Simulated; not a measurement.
## BH₃ on several surfaces: where does it stick?

Plane-wave DFT, PBE+D3(BJ), scalar-relativistic PAW potentials, cutoff 420 eV, no spin-orbit coupling; no spin polarisation. One BH₃ on the relaxed slab of each surface, relaxed from 2 to 3 starts; the lowest end is kept. E_ads counts from the clean slab and the free molecule, negative is bound, no zero-point or thermal terms.

```csv
surface,area per molecule (Å²),slab thickness (Å)
"Pt (Fm-3m)(100), top plane Pt",31,5.9
"Ti (P6_3/mmc)(001), top plane Ti",29,6.9
"Al (Fm-3m)(100), top plane Al",32,6.0
```

Problem. Order the surfaces by binding, and say what becomes of the molecule.

Solution.
```csv
surface,E_ads (eV),ends as,lowest atom over the slab (Å)
"Pt (Fm-3m)(100), top plane Pt",-3.67,BH + H + H,0.70
"Ti (P6_3/mmc)(001), top plane Ti",-3.19,one piece,1.13
"Al (Fm-3m)(100), top plane Al",-1.49,one piece,1.52
```

Problem. What does that mean for selective growth or etching at 600 K?

Solution. Where it stays in one piece the residence time is τ = 10⁻¹³ s × exp(−E_ads/k_BT): Ti (P6_3/mmc)(001), top plane Ti 10^14 s, Al (Fm-3m)(100), top plane Al 10^0 s. Times of over a second mean that it doesn't desorb within a process step: it stays, reacts or is displaced. Where it came apart without a barrier in the relaxation, the energy is that of a reaction, and the way back is recombination. The spread of 2.18 eV between the strongest and the weakest surface is 42 k_BT, which favours Pt (Fm-3m)(100), top plane Pt. Selectivity in a process also hangs on barriers, coverage, defects and the groups that really cover the surface; few starts were tried, so lower ends can exist.

Spin-orbit coupling, left out, matters for the members with heavy elements. Slabs are thin, meshes coarse (errors of a tenth or two of an eV), and their faces ideal or simply closed, not reconstructed as in a reactor.

Cost: about 360 core-minutes for the runs cited, on AMD EPYC 7R43 (Zen 3), Arm Neoverse V2, Arm Neoverse V1 (shared hosts).